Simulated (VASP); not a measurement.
Runs of VASP 6.6.1 on LaSe. The structure is cubic, space group Fm-3m (No. 225). The conventional cell has a = 6.048 Å, b = 6.048 Å, c = 6.048 Å, α = 90.00°, β = 90.00°, γ = 90.00°. La (site symmetry m-3m) has 6 Se at 3.02 Å as nearest neighbours. Se (site symmetry m-3m) has 6 La at 3.02 Å as nearest neighbours. 

| level | cell | gap on the mesh (eV) | pressure (GPa) |
| --- | --- | --- | --- |
| PBEsol | functional pbesol, volume scaled by 1.04 | none | -3.6 |
| r2SCAN | as given | none | 2.1 |
| PBEsol | as given | none | (a) |
| r2SCAN | functional r2scan, volume scaled by 1.04 | none | -0.8 |

Alike in all rows: task single point; potentials or basis VASP PAW PBE potentials, release 64 (La, Se); no spin polarisation; k mesh 7 × 7 × 7; cutoff (eV) 520; smearing fermi-dirac 0.02 eV.

**Question.** Fill in the values left out.

**Answer.** (a) -1.0.

Caveats: the PAW data sets were made with another functional, which shifts forces and pressure a little.

A k mesh can miss the band edges, and the runs leave out spin-orbit coupling on La, Se.

A gap of «none» marks a metal or a gap under the smearing width.

Wall times with 2 atoms in the input: PBEsol single point (2 runs), 26 to 38 s each; r2SCAN single point (2 runs), 85 s to 1.9 min each. They ran on one MPI rank of Intel Xeon Platinum 8375C (Ice Lake). Launch command: `mpirun -np 1 vasp_std > vasp.out`. Each time covers all that its run computed. The hosts were shared with other jobs, which can slow a run.
